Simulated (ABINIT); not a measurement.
Runs of ABINIT 10.8.3 (patched build) on LaTe2. Symmetry: P4/nmm, No. 129, tetragonal system. The conventional cell has a = 4.556 Å, b = 4.556 Å, c = 9.176 Å, α = 90.00°, β = 90.00°, γ = 90.00°. Around La (site symmetry 4mm) lie 9 Te at 3.32 to 3.40 Å. Around Te (site symmetry 4mm) lie 5 La at 3.32 to 3.33 Å. Te (site symmetry -4m2) has 4 Te at 3.22 Å and 4 La at 3.40 Å as nearest neighbours. 

| level | potentials or basis | k mesh | cutoff (eV) | fine-grid cutoff | gap on the mesh (eV) | pressure (GPa) | largest force (eV/Å) |
| --- | --- | --- | --- | --- | --- | --- | --- |
| LDA | JTH PAW LDA v2.0 | 5 × 5 × 2 | 680 | 1278.94 eV | none | (a) | 0.14 |
| LDA | JTH PAW LDA v2.0 | 4 × 4 × 2 | 680 | 1278.94 eV | none | -3.3 | 0.15 |
| PBEsol | JTH PAW PBE v2.0 | 4 × 4 × 2 | 544 | 1088.46 eV | none | -1.9 | 0.15 |
| PBEsol | JTH PAW PBE v2.0 | 5 × 5 × 2 | 544 | 1088.46 eV | none | -1.9 | 0.14 |

Alike in all rows: task single point; no spin polarisation; cell as given; smearing fermi-dirac 0.05 eV.

**Question.** Estimate the missing entries.

**Answer.** (a) -3.2.

Caveats: the PAW data sets were made with another functional, which shifts forces and pressure a little (some runs).

A k mesh can miss the band edges, and the runs leave out spin-orbit coupling on La, Te.

A gap of «none» marks a metal or a gap under the smearing width.

Runs at the PBE level aren't shown here.

Wall time of the runs with 6 atoms in the input: PBEsol single point (2 runs), 62 to 74 s each; LDA single point (2 runs), 76 to 91 s each. They ran on one thread of Intel Xeon 6975P-C (Granite Rapids). Launch command: `abinit run.abi > log 2>&1`. This isn't a like-for-like benchmark. The hosts were shared with other jobs.
